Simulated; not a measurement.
# MnPt3 (Pm-3m): reference runs

Reference runs on MnPt3: the cell as given and a disturbed copy.

Everything below comes from runs of the program. Logs are shortened: lines on timing, memory, paths and dates and some standing lists are left out, and cuts for length are marked.

### 1 The structure

Symmetry: Pm-3m, No. 221, cubic system. The conventional cell has a = 3.900 Å, b = 3.900 Å, c = 3.900 Å, α = 90.00°, β = 90.00°, γ = 90.00°. Pt (site symmetry 4/mmm) has 8 Pt at 2.76 Å and 4 Mn at 2.76 Å as nearest neighbours. Mn (site symmetry m-3m) is surrounded by 12 Pt at 2.76 Å.

### 2 Single point, PBE, collinear spin, ferromagnetic start

File input.yaml:

```yaml
crystal:
  lattice:
    - [3.9, 0.0, 0.0]
    - [0.0, 3.9, 0.0]
    - [0.0, 0.0, 3.9]
  atoms:
    - { symbol: Pt, position: [0.5, 0.5, 0.0] }
    - { symbol: Pt, position: [0.5, 0.0, 0.5] }
    - { symbol: Pt, position: [0.0, 0.5, 0.5] }
    - { symbol: Mn, position: [0.0, 0.0, 0.0], spin: 4.0 }
kpoints:
  mp_grid: { grid: [7, 7, 7] }
scf:
  occupations: { method: fermi_dirac, width: 0.05 }
hamiltonian:
  xc: pbe
  pseudopotentials: { kind: all_electron, lapw: { basis_error: 0.001 } }
magnetization:
  spin_polarized: true
output:
  forces: true
  stress: true
  eigenvalues: true
  populations: true
```

Potentials or basis: all-electron LAPW, scalar-relativistic.

Launch:

```
$ dft run input.yaml --threads 4 --pin off --max-ram 12288MiB --backend cpu --events-out ev --progress --plain --runs-dir out
```

Standard output:

```text
Warning: RAYON_NUM_THREADS=4 ignored (pool sized by the plan → 4); use --threads N
Pt: projections on atomic orbitals take those of the free atom 1s2 2s2 2p6 3s2 3p6 3d10 4s2 4p6 4d10 4f14 5s2 5p6 5d9 6s1, of charge +0.00 (hamiltonian.pseudopotentials.projection_atoms)
Mn: projections on atomic orbitals take those of the free atom 1s2 2s2 2p6 3s2 3p6 3d5 4s2, of charge +0.00 (hamiltonian.pseudopotentials.projection_atoms)
LAPW: plane waves up to 8.478 Å⁻¹, error target 1.0e-3 eV per atom; small_component_spin mean_spin; Mn in spheres of 1.379 Å, 15 of its electrons in bands, Dirac shells []; Pt in spheres of 1.379 Å, 42 of its electrons in bands, Dirac shells [] (how accurate: hamiltonian.pseudopotentials.lapw.basis_error, Limitations)
Engine: dft, x86_64-unknown-linux-gnu
Pseudopotentials: kind: all_electron
Pseudopotential: Pt, LAPW, valence charge 42, lapw/all_electron/scalar/gaussian/Pt, Koelling and Harmon's equation, gaussian nucleus
Pseudopotential: Mn, LAPW, valence charge 15, lapw/all_electron/scalar/gaussian/Mn, Koelling and Harmon's equation, gaussian nucleus
Functional definition: PBE
  parameter kappa = 0.804
  parameter beta = 0.06672455060314922
  exchange = pbe_x(kappa = kappa, mu = beta*pi^2/3)
  correlation = pbe_c(beta = beta)
Crystal: 4 atoms, lattice volume = 59.319 Å³
Basis set: ecut = 273.83396162832867 eV, 619 PW (Γ), exchange–correlation at level 2
Bands: 87, of which v1, the nominal top of the filled ones, is band 71 counted from 1 (70 counted from 0)
Symmetry: 48 space group operations
Space group: Pm-3m (ITA 221), of the structure as read, at distance tolerance 3.9e-5 Å
Magnetic group: BNS 221.92 (UNI 1594), of the structure as read, at distance tolerance 3.9e-5 Å
k-points: 20 of 343
Non-local potential: Pt, projectors of the file, none
Non-local potential: Mn, projectors of the file, none
Initial density: superposition of atomic densities (chi_scale 0.1, normalization cell, long waves kept (reshape's long-wave potential 0.00 eV rms))
Starting moments: Σ|m| = 4 μB on 1 of 4 sites
Initial wavefunctions: plane waves of lowest kinetic energy (no species holds an atomic orbital)
Functional: x = pbe(κ = 0.804, μ = 0.2195149727645171), c = pbe(β = 0.06672455060314922)
iter 1 solved again at ethr=2.02e-3 eV; its pass at ethr=1.00e-1 eV (dr2=2.84e0 eV) is discarded
SCF iter   1: F=—  HF=-1534403.355298 eV  |F-HF|=—  |Δ(HF+E_count)|=         —  Δρ=3.08e-2 (↑2.06e-2 ↓3.08e-2)  dr2=2.84e0  dr2_m=1.57e-2  M=4.145 μB ∫|m|=4.245 μB  β_m=0.30  ethr=2.02e-3  ⟨swp⟩=2.0  Hψ=21525  notcnv=0
Mixer restart at iter 1: flushing history
preconditioner: auto → Kerker (q_TF=auto, 3.152 Å⁻¹)  [metal: Δε(μ)=0.035 eV  Ē_g=12.351 eV  σ=0.050 eV  W_gap=0.17  n_scr=26 (ndim 8)  ℏωp=29.3 eV  f_vac=0.000  D(μ)=2.35/eV (n_scr^D=18)]
spin=Collinear: Kerker preconditioning applied to the charge; magnetization (m = ρ↑ − ρ↓) channel mixes plain (no charge-response kernel on spin).
iter 2 solved again at ethr=7.61e-5 eV; its pass at ethr=2.02e-3 eV (dr2=1.07e-1 eV) is discarded
SCF iter   2: F=—  HF=-1534401.676836 eV  |F-HF|=—  |Δ(HF+E_count)|=    1.68e0  Δρ=8.74e-3 (↑5.60e-3 ↓8.74e-3)  dr2=1.07e-1  dr2_m=1.81e-3  M=4.089 μB ∫|m|=4.253 μB  β_m=0.30  ethr=7.61e-5  ⟨swp⟩=2.0  Hψ=17278  notcnv=0  defer=1
SCF iter   3: F=—  HF=-1534401.553720 eV  |F-HF|=—  |Δ(HF+E_count)|=         —  Δρ=7.01e-3 (↑4.93e-3 ↓7.01e-3)  dr2=1.21e-1  dr2_m=1.82e-3  M=4.132 μB ∫|m|=4.317 μB  β_m=0.39  ethr=7.61e-5  ⟨swp⟩=2.0  Hψ=10173  notcnv=0
the basis was enlarged: its passes take 3.0 MiB over the memory plan, 4 of 4 planned eigensolver slots
SCF iter   4: F=—  HF=-1534401.516151 eV  |F-HF|=—  |Δ(HF+E_count)|=   3.76e-2  Δρ=3.96e-3 (↑2.64e-3 ↓3.96e-3)  dr2=3.95e-2  dr2_m=6.82e-4  M=4.156 μB ∫|m|=4.368 μB  β_m=0.55  ethr=7.61e-5  ⟨swp⟩=2.0  Hψ=9614  notcnv=0
SCF iter   5: F=—  HF=-1534401.512391 eV  |F-HF|=—  |Δ(HF+E_count)|=   3.76e-3  Δρ=1.60e-3 (↑1.12e-3 ↓1.60e-3)  dr2=7.95e-3  dr2_m=1.30e-4  M=4.195 μB ∫|m|=4.434 μB  β_m=0.65  ethr=2.80e-5  ⟨swp⟩=2.0  Hψ=10081  notcnv=0
SCF iter   6: F=—  HF=-1534401.512651 eV  |F-HF|=—  |Δ(HF+E_count)|=   2.60e-4  Δρ=8.98e-4 (↑6.30e-4 ↓8.98e-4)  dr2=2.96e-3  dr2_m=3.89e-5  M=4.220 μB ∫|m|=4.466 μB  β_m=0.74  ethr=5.64e-6  ⟨swp⟩=2.0  Hψ=10073  notcnv=0
SCF iter   7: F=—  HF=-1534401.512235 eV  |F-HF|=—  |Δ(HF+E_count)|=   4.16e-4  Δρ=2.92e-4 (↑2.62e-4 ↓2.92e-4)  dr2=4.68e-4  dr2_m=1.03e-6  M=4.238 μB ∫|m|=4.487 μB  β_m=0.80  ethr=2.10e-6  ⟨swp⟩=2.0  Hψ=10072  notcnv=0
SCF iter   8: F=—  HF=-1534401.512168 eV  |F-HF|=—  |Δ(HF+E_count)|=   6.72e-5  Δρ=1.19e-4 (↑1.19e-4 ↓9.96e-5)  dr2=7.58e-5  dr2_m=4.82e-7  M=4.237 μB ∫|m|=4.484 μB  β_m=0.90  ethr=3.32e-7  ⟨swp⟩=2.0  Hψ=10072  notcnv=0
SCF iter   9: F=—  HF=-1534401.512160 eV  |F-HF|=—  |Δ(HF+E_count)|=   7.37e-6  Δρ=5.66e-5 (↑2.49e-5 ↓5.66e-5)  dr2=5.13e-6  dr2_m=3.13e-7  M=4.234 μB ∫|m|=4.482 μB  β_m=0.95  ethr=5.37e-8  ⟨swp⟩=2.0  Hψ=10072  notcnv=0
SCF iter  10: F=—  HF=-1534401.512156 eV  |F-HF|=—  |Δ(HF+E_count)|=   4.40e-6  Δρ=1.29e-5 (↑1.29e-5 ↓6.69e-6)  dr2=2.83e-7  dr2_m=2.65e-8  M=4.234 μB ∫|m|=4.481 μB  β_m=0.98  ethr=3.64e-9  ⟨swp⟩=2.0  Hψ=10072  notcnv=0
SCF iter  11: F=—  HF=-1534401.512156 eV  |F-HF|=—  |Δ(HF+E_count)|=   1.41e-7  Δρ=4.38e-6 (↑4.38e-6 ↓2.74e-6)  dr2=3.72e-8  dr2_m=2.75e-9  M=4.234 μB ∫|m|=4.481 μB  β_m=0.99  ethr=2.00e-10  ⟨swp⟩=2.0  Hψ=10072  notcnv=0
SCF iter  12: F=—  HF=-1534401.512156 eV  |F-HF|=—  |Δ(HF+E_count)|=   2.98e-8  Δρ=6.84e-7 (↑6.65e-7 ↓6.84e-7)  dr2=1.00e-9  dr2_m=5.63e-12  M=4.234 μB ∫|m|=4.481 μB  β_m=0.87  ethr=2.64e-11  ⟨swp⟩=2.0  Hψ=10072  notcnv=0
SCF iter  13: F=-1534401.512156 eV  HF=-1534401.512156 eV  |F-HF|=2.33e-9  |Δ(HF+E_count)|=  4.66e-10  Δρ=4.74e-7 (↑4.66e-7 ↓4.74e-7)  dr2=8.12e-10  dr2_m=6.79e-13  M=4.234 μB ∫|m|=4.481 μB  ethr=1.57e-11 (applied; sched 1.00e-12)  ⟨swp⟩=2.0  Hψ=10072  notcnv=0
SCF 1 converged in 13 iterations: F = -1534401.512156 eV  dr2 = 8.12e-10
SCF converged after 13 iterations
Magnetization: 4.2336 μB (72.6168 up, 68.3832 down)
Absolute magnetization: 4.4809 μB (∫|ρ↑−ρ↓|)
Spin contamination: 0.2161 ħ² per cell (⟨S²⟩ above its minimum at these occupations)
Per-site moments (μB) at R_I (Å): [(0.14592173873695913, 1.3788582027671694), (0.14592173873695913, 1.3788582027671694), (0.14592173873695913, 1.3788582027671694), (3.8312650964634773, 1.3788582027671694)]
Free energy (F): -1534401.512156 eV
Harris-Foulkes:  -1534401.512156 eV  (|F-HF|=2.33e-9)
Internal energy: -1534401.489091 eV  (E = F + TS)
E sigma→0 (E₀):  -1534401.500624 eV
Entropy (-TS):   -0.023064 eV (-5.766 meV/atom)
Fermi energy:    25.728310 eV
--- Per-component energies (eV) ---
  E_band       = -10393.517159
  E_kinetic    = 1738601.642545
  E_xc         = -30508.227166
  E_electrostatic = -3242494.904471  (all electrons and nuclei)
  E_smearing   = -0.023064  (= −TS)
  E_closure    = 0.000000  (closes the sum)
  E_atoms      = -1534372.389813  (free atoms, spherical and without spin; not in F)
  Σ components = -1534401.512156   (vs F -1534401.512156, Δ=0.00e0)
  Basis errors (estimates in eV, not in F): energy 1.9e-4 per atom: plane waves 1.4e-4 (1.0e-4 summed), levels above the bands 2.8e-157, relativity 6.8e-8, radial functions 4.7e-5, core shells 1.2e-7; eigenvalues (radial functions only) 2.1e-6; not estimated: angular momenta, meshes, grids; target (lapw.basis_error) 1.0e-3; muffin-tin radii Mn 1.379 Å, Pt 1.379 Å
--- Forces (eV/Å), atoms counted from 1 ---
  atom   1  Pt     0.00000000     0.00000000     0.00000000
  atom   2  Pt     0.00000000    -0.00000000     0.00000000
  atom   3  Pt     0.00000000     0.00000000     0.00000000
  atom   4  Mn    -0.00000000     0.00000000     0.00000000
  max |Σ_I F_I| component: 5.09e-30 eV/Å
--- Stress (GPa, compression-positive) ---
        4.734060      -0.000000       0.000000
       -0.000000       4.734060       0.000000
        0.000000       0.000000       4.734060
  P = ⅓ Tr σ = 4.7341 GPa (47.341 kbar)
--- Band table (eV; the first three rows and the last of 40) ---
  k-point 0 ↑: bands = ["-277.5460", "-277.5460", "-277.5460", "-277.5460", "-277.5460", "-277.5460", "-277.5103", "-277.5103", "-277.5103", "-277.5015", "-277.5015", "-277.5015", "-277.4865", "-277.4865", "-277.4865", "-72.7962", "-72.7602", "-72.7602", "-55.3094", "-41.2915", "-41.2915", "-41.2915", "-41.2861", "-41.2840", "-41.2840", "-41.2588", "-41.2588", "-41.2588", "-41.2581", "-41.2581", "-41.2581", "-41.2376", "-41.2376", "-41.2376", "-41.2341", "-41.2341", "-41.2341", "-41.2335", "-41.2335", "-41.2335", "-27.1977", "-27.1977", "-27.1977", "-26.9568", "-26.9568", "-26.9568", "-26.8585", "-26.8585", "-26.8585", "-24.0445", "-24.0445", "-24.0445", "15.9425", "18.7233", "19.3370", "19.3370", "19.5404", "19.5404", "19.5404", "22.3564", "22.3564", "22.3564", "24.0894", "24.0894", "25.3002", "25.3002", "25.5038", "25.5038", "25.5038", "25.8009", "26.2649", "26.2649", "26.2649", "27.4702", "27.4702", "27.4702", "34.0934", "34.0934", "35.8377", "36.7304", "36.7304", "36.7304", "37.8415", "37.8415", "37.8415", "41.1952", "44.9578"]
  k-point 1 ↑: bands = ["-277.5460", "-277.5460", "-277.5460", "-277.5460", "-277.5460", "-277.5460", "-277.5103", "-277.5103", "-277.5103", "-277.5015", "-277.5015", "-277.5015", "-277.4865", "-277.4865", "-277.4865", "-72.7946", "-72.7617", "-72.7602", "-55.3094", "-41.2915", "-41.2915", "-41.2915", "-41.2861", "-41.2841", "-41.2840", "-41.2588", "-41.2587", "-41.2587", "-41.2581", "-41.2581", "-41.2581", "-41.2376", "-41.2376", "-41.2376", "-41.2341", "-41.2341", "-41.2341", "-41.2335", "-41.2335", "-41.2335", "-27.1884", "-27.1884", "-27.1817", "-26.9596", "-26.9596", "-26.9575", "-26.8756", "-26.8650", "-26.8650", "-24.0459", "-24.0450", "-24.0450", "16.2065", "18.8917", "19.4148", "19.5451", "19.6368", "19.6965", "19.6965", "22.2067", "22.4633", "22.4633", "23.9364", "24.1444", "24.7382", "24.7382", "25.0543", "25.1935", "25.5010", "25.5795", "25.6172", "25.6172", "26.2656", "26.3242", "28.7597", "28.7597", "33.9411", "34.2702", "36.5586", "36.7625", "36.7625", "37.1602", "37.2912", "38.0305", "38.0305", "41.5099", "44.7752"]
  k-point 2 ↑: bands = ["-277.5460", "-277.5460", "-277.5460", "-277.5460", "-277.5460", "-277.5460", "-277.5103", "-277.5103", "-277.5103", "-277.5015", "-277.5015", "-277.5015", "-277.4865", "-277.4865", "-277.4865", "-72.7903", "-72.7660", "-72.7601", "-55.3094", "-41.2915", "-41.2915", "-41.2915", "-41.2858", "-41.2843", "-41.2840", "-41.2588", "-41.2586", "-41.2586", "-41.2582", "-41.2582", "-41.2581", "-41.2376", "-41.2376", "-41.2376", "-41.2341", "-41.2340", "-41.2340", "-41.2336", "-41.2336", "-41.2335", "-27.1647", "-27.1647", "-27.1367", "-26.9689", "-26.9689", "-26.9590", "-26.9229", "-26.8791", "-26.8791", "-24.0491", "-24.0462", "-24.0462", "16.9535", "19.2883", "19.5889", "19.9023", "20.1062", "20.1569", "20.1569", "21.8234", "22.7380", "22.7380", "23.4023", "23.4023", "23.5114", "24.2919", "24.3386", "24.4866", "24.6876", "24.8860", "24.8860", "25.2106", "25.4954", "26.2670", "30.6468", "30.6468", "33.5956", "33.7096", "35.9484", "35.9484", "36.5140", "37.5489", "39.3581", "39.3581", "39.3924", "42.3201", "44.0103"]
  k-point 19 ↓: bands = ["-277.5292", "-277.5292", "-277.5292", "-277.5292", "-277.5292", "-277.5292", "-277.4908", "-277.4908", "-277.4908", "-277.4866", "-277.4866", "-277.4866", "-277.4764", "-277.4764", "-277.4764", "-72.6633", "-72.6615", "-72.6615", "-51.2052", "-41.2629", "-41.2629", "-41.2594", "-41.2593", "-41.2593", "-41.2591", "-41.2384", "-41.2384", "-41.2384", "-41.2355", "-41.2355", "-41.2354", "-41.2209", "-41.2190", "-41.2190", "-41.2090", "-41.2090", "-41.2090", "-41.2082", "-41.2082", "-41.2081", "-27.1955", "-26.9896", "-26.9884", "-26.9884", "-26.7860", "-26.7860", "-26.7114", "-26.7114", "-26.7102", "-20.0273", "-20.0266", "-20.0266", "19.0257", "19.2336", "19.2336", "19.3479", "21.8968", "21.8968", "22.0955", "22.5915", "22.9717", "22.9717", "23.6078", "23.6078", "24.4564", "24.6091", "24.6091", "25.3193", "25.9774", "26.6121", "26.6121", "27.6160", "27.6160", "28.0967", "28.1922", "28.1922", "31.7493", "31.7493", "32.4110", "34.3546", "40.7389", "40.8416", "40.9088", "40.9088", "44.3784", "44.3833", "44.3833"]
--- Löwdin populations: 4 sites ---
  site symbol       q [e]    m [muB]
     0     Pt     77.9756     0.1405
     1     Pt     77.9756     0.1405
     2     Pt     77.9756     0.1405
     3     Mn     24.4436     3.8829
  spilling = 0.002431 (of n_electrons = 259.000000)
```

Wall time 26 s (4 threads of Intel Xeon Platinum 8375C at 2.90GHz (Ice Lake), shared host); peak memory 0.96 GiB.

Results:

```yaml
Free_energy: -1534401.5122 eV
Pressure: 4.7 GPa
Band_gap_on_the_k_mesh: none (metal or under the smearing width)
Net_moment: 4.23 μB per cell
Absolute_moment: 4.48 μB per cell
Site_moments: Pt +0.15; Mn +3.83 μB
```

Levels at points of the mesh, in eV from the Fermi level:
Spin up:
| k point | band 70 | band 71 | band 72 | band 73 | band 74 | band 75 |
| --- | --- | --- | --- | --- | --- | --- |
| (0.00, 0.00, 0.00) | 0.07 | 0.54 | 0.54 | 0.54 | 1.74 | 1.74 |
Spin down:
```tsv
k point	band 65	band 66	band 67	band 68	band 69	band 70	band 71	band 72
(0.00, 0.00, 0.00)	0.22	0.70	0.70	0.70	1.93	1.93	1.93	2.20
```

(Part 1 of 2 ends here.)
